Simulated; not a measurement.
The system is YbAs.

```
Yb As
1.0
     0.00000    2.84900    2.84900
     2.84900    0.00000    2.84900
     2.84900    2.84900    0.00000
Yb As
1 1
Direct
  0.00000 0.00000 0.00000
  0.50000 0.50000 0.50000
```

- Program: an electronic-structure code
- Task: phonons
- Functional: PBE
- Potentials or basis: built-in PAW
- Cutoff: 420 eV (not typed: the program's choice for these potentials)
- k mesh: 6 × 6 × 6
- Occupations: fermi-dirac, width 0.05 eV
- Spin: collinear spin, ferromagnetic start
- Starting moments: [1.0, 0.0] μB
- q mesh: 2 × 2 × 2
- Path: [["G", "X", "W", "K", "G", "L", "U", "W", "L", "K"], ["U", "X"]]
- Points for each segment of the path: 8

Is this structure dynamically stable at this level, and how far does the spectrum reach?

Yes, as far as this q mesh shows: no mode on the path is imaginary. The highest frequency is 187 cm⁻¹.

A q mesh this small can miss soft modes between its points.

Caveat: the q mesh is small, so phonon branches between its points and thermal values are rough.

Cost: the PBE phonon run behind this needed 47 s of wall time on 2 threads of Arm Neoverse V2, with a peak memory of 0.82 GiB. The host was shared, so the time is rough. The program was a development build.
